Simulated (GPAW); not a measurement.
Input of a GPAW 26.7.0 run:

File run.py:

```python
from ase.dft.bandgap import bandgap
from ase.io import read, write
from ase.units import GPa
from gpaw import GPAW, PW, setup_paths

setup_paths.insert(0, '.')

atoms = read('POSCAR')

calc = GPAW(mode=PW(500),
            xc='LDA',
            kpts={'size': (6, 6, 3), 'gamma': True},
            occupations={'name': 'fermi-dirac', 'width': 0.05},
            setups={'Pt': ':d,6.2'},
            nbands=39,
            maxiter=120,
            txt='gpaw.txt')
atoms.calc = calc
energy = atoms.get_potential_energy()
forces = atoms.get_forces()
stress = atoms.get_stress()
calc.write('gs.gpw')
write('result.traj', atoms)
print(f'Energy: {energy:.6f} eV')
print('Forces (eV/A):')
print(forces.round(4))
print('Stress (GPa):', (stress / GPa).round(3))
print('Fermi level:', round(calc.get_fermi_level(), 4), 'eV')
print(f'Gap: {bandgap(calc)[0]:.4f} eV, direct: {bandgap(calc, direct=True)[0]:.4f} eV')
```

POSCAR

```
PtS
1.0
    3.4944617300      0.0000000000      0.0000000000
    0.0000000000      3.4944617300      0.0000000000
    0.0000000000      0.0000000000      6.1162938900
Pt S
2 2
Direct
    0.0000000000      0.5000000000      0.0000000000
    0.5000000000      0.0000000000      0.5000000000
    0.0000000000      0.0000000000      0.2500000000
    0.0000000000      0.0000000000      0.7500000000
```

Potentials or basis: PAW data sets generated in the run's folder for this functional, pw.

Run with:

```bash
$ gpaw-setup -f LDA Pt S
$ OMP_NUM_THREADS=1 python run.py
```

Task: Estimate the pressure.

Result: -5.0 GPa.

Task: Predict the band gap on the k mesh.

Result: 1.80 eV, indirect (least direct gap 2.20 eV).

Stress tensor (GPa, compression positive):
```
-4.64  0.00  0.00
 0.00 -4.64  0.00
 0.00  0.00 -5.75
```

Caveat: the cutoff is short for stress and forces, so pressures can be off by a GPa or more; spin-orbit coupling is left out, which moves the levels of the heavy elements; an odd mesh through Γ misses points on the zone boundary, where band edges often lie.

A run of the LDA+U single point behind this (4 atoms in its input) needed 46 s on one thread of Arm Neoverse V1. The host was shared with other jobs.
